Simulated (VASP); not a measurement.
**SbPt under changes of volume**

One of the cells (20.505 Å³/atom); the others are scaled copies at fixed shape and fractional positions:

```
CELL_PARAMETERS angstrom
4.14729 0.00000 0.00000
-2.07364 3.59165 0.00000
0.00000 0.00000 5.50623
ATOMIC_POSITIONS crystal
Pt 0.00000 0.00000 0.50000
Pt 0.00000 0.00000 0.00000
Sb 0.66667 0.33333 0.75000
Sb 0.33333 0.66667 0.25000
```

| Quantity | Value |
| --- | --- |
| Program | VASP 6.6.1 |
| Functional | PBE |
| Potentials or basis | VASP PAW PBE potentials, release 64 (Pt, Sb) |
| Cutoff | 520 eV |
| k mesh | 8 × 8 × 5 |
| Occupations | fermi-dirac, width 0.05 eV |
| Spin | no spin polarisation |

| volume (Å³/atom) | energy over the lowest point (meV/atom) | pressure (GPa) |
| --- | --- | --- |
| 18.896 | ? | ? |
| 19.299 | 100.07 | 16.6 |
| 19.701 | 63.64 | 12.7 |
| 20.505 | 17.30 | 6.1 |
| 20.907 | 5.37 | 3.3 |
| 21.309 | 0.00 | 0.8 |

Question: What does the run at 18.896 Å³/atom give?

Answer: Energy over the lowest point 147.06 meV/atom; pressure 21.1 GPa.

Worked out: A Birch-Murnaghan fit of order 3 (a polynomial in V^(-2/3)) to the other rows has its minimum at 21.48 Å³/atom, just outside them, with B0 = V·E''(V) = 116 GPa and B' = 5.2 at fixed shape and positions, which overstates the stiffness. It gives 146.89 meV/atom at 18.896 Å³/atom, against the run's 147.06, and -dE/dV = 20.8 GPa, against 21.1.

Energies are extrapolated to zero smearing.

Run times: 6 timed runs behind this (PBE equation of state; inputs of 4 atoms) took 71 to 96 s of wall time each (median 80 s), on one MPI rank of AMD EPYC 7R43 (Zen 3). Launch command: `mpirun -np 1 vasp_std > vasp.out`. The hosts were shared, so the times are rough.
